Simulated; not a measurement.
CH3 on a (001) slab of WS2 (R3m (No. 160)), 3 planes, outer planes S (top) and S (bottom), 1 a cell of 34.5 Å², relaxed and still whole (its atoms last):

```yaml
crystal:
  lattice:
    - [6.31441, 0.00000, 0.00000]
    - [-3.15720, 5.46844, 0.00000]
    - [0.00000, 0.00000, 21.51807]
  atoms:
    - { symbol: S, position: [0.66667, 0.33333, 0.37178] }
    - { symbol: S, position: [0.66667, 0.83333, 0.37178] }
    - { symbol: S, position: [0.16667, 0.33333, 0.37178] }
    - { symbol: S, position: [0.16667, 0.83333, 0.37178] }
    - { symbol: W, position: [0.33340, 0.16681, 0.44514] }
    - { symbol: W, position: [0.33342, 0.66660, 0.44514] }
    - { symbol: W, position: [0.83333, 0.16667, 0.44481] }
    - { symbol: W, position: [0.83319, 0.66658, 0.44514] }
    - { symbol: S, position: [0.66689, 0.33306, 0.51830] }
    - { symbol: S, position: [0.66694, 0.83383, 0.51830] }
    - { symbol: S, position: [0.16617, 0.33311, 0.51830] }
    - { symbol: S, position: [0.16667, 0.83333, 0.51847] }
    - { symbol: C, position: [0.50000, 0.50000, 0.64953] }
    - { symbol: H, position: [0.69805, 0.60960, 0.65086] }
    - { symbol: H, position: [0.39040, 0.58845, 0.65086] }
    - { symbol: H, position: [0.41155, 0.30195, 0.65086] }
```

The calculation used DFT PBE+D3(BJ), scalar-relativistic, plane waves, PAW. Plane waves to 420 eV, a k mesh through Γ of 3×3×1 on the computed 16-atom cell and Gaussian smearing (0.05 eV); collinear spin. A dipole correction removes the field between periodic images along c.

It binds with 0.21 eV a molecule against the clean slab and the free molecule (no zero-point or thermal terms); its shortest contact is H–S 3.23 Å. Take first-order desorption with no barrier to adsorption, no reaction on the face and an assumed prefactor of 10^13 s⁻¹.

Q: How long does a molecule stay at 473 K?

A: τ = ν⁻¹·exp(E/k_BT) with k_BT = 0.0408 eV: E/k_BT = 5.2, so τ ≈ 2×10^-11 s. At about one hit a site a second (10⁻⁶ mbar) the coverage is near τ × 1 s⁻¹, so a layer needs more than atmospheric pressure.

Q: Where does its peak lie in a desorption experiment heated at 2 K/s?

A: The peak obeys E/(k_B·T_p²) = (ν/β)·exp(−E/k_BT_p). Solving gives T_p ≈ 81 K (E/k_BT_p = 30.2). An error of 0.1 eV in E moves it by about 38 K, and larger molecules have larger prefactors, which lowers it.

Q: Is this physisorption or chemisorption?

A: The tightest contact, C–S 3.36 Å, is 1.86 times the sum of covalent radii, and deformation and lateral interaction add up to 0.00 eV; under 0.01 e cross the plane between them. This is physisorption.

The reference crystal is a form of WS2, which isn't its usual structure.

Wall time of the runs, where recorded: PBE+D3(BJ) single point (3 runs, 4 to 16 atoms), 8.8 to 30 s each on 4 threads; PBE+D3(BJ) cell relaxation (3 atoms), 29 s on one thread; PBE+D3(BJ) relaxation (4 runs, 4 to 16 atoms), 19 s to 7.2 min each on 1 to 4 threads. They ran on various AMD EPYC, Arm Neoverse and Intel Xeon processors (where recorded). Launch command of the longest: `dft run input.yaml --threads 4 --pin off --max-ram 10240MiB --backend cpu --events-out ev --progress --plain --runs-dir out`. The times give a sense of scale, and aren't a controlled comparison. Some hosts were shared, and the program was a development build.
